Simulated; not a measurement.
Something may be wrong with this calculation of CSO.

The input input.yaml:

```yaml
crystal:
  lattice:
    - [3.352464, 1.844784, 2.003658]
    - [-3.316524, 1.865656, 1.925537]
    - [0.036045, -3.837746, 2.084244]
  atoms:
    - { symbol: S, position_ang: [0.0389441729, -0.0688730552, 3.2532945528], spin: -0.05 }
    - { symbol: O, position_ang: [0.0713726236, -0.1262230079, 5.9622826744] }
    - { symbol: C, position_ang: [0.0574226505, -0.1015523781, 4.7969383306] }
kpoints:
  mp_grid: { grid: [7, 7, 7] }
  band_path:
    path: [[0.0, 0.0, 0.5], [0.0, 0.0, 0.0], [-0.5, 0.0, 0.0]]
    npoints: 10
scf:
  occupations: { method: cold, width: 0.1 }
  convergence: { dr2_threshold: 0.0 }
  max_iter: 75
hamiltonian:
  xc: lda
  pseudopotentials: { kind: all_electron, lapw: { basis_error: 0.0005 } }
magnetization:
  spin_polarized: true
output:
  forces: true
  stress: true
  eigenvalues: true
```

Potentials or basis: all-electron LAPW, scalar-relativistic.

Launch:

```console
$ dft run input.yaml --threads 2 --pin off --max-ram 6144MiB --backend cpu --events-out ev --progress --plain --runs-dir out
```

Output:

```text
Error: invalid value for `scf.convergence.dr2_threshold`: must be finite and > 0; got 0 eV
```

Q: Diagnose the run.

A: The input was rejected before any iteration. The input holds a flaw that was put in on purpose: a threshold that can't be met (scf.convergence.dr2_threshold = 0).

Run time: the LDA band structure behind this (3 atoms in its input) lasted 0.03 s of wall time on 2 threads of Arm Neoverse V1. The host was shared, so the time is rough. The program was a development build.
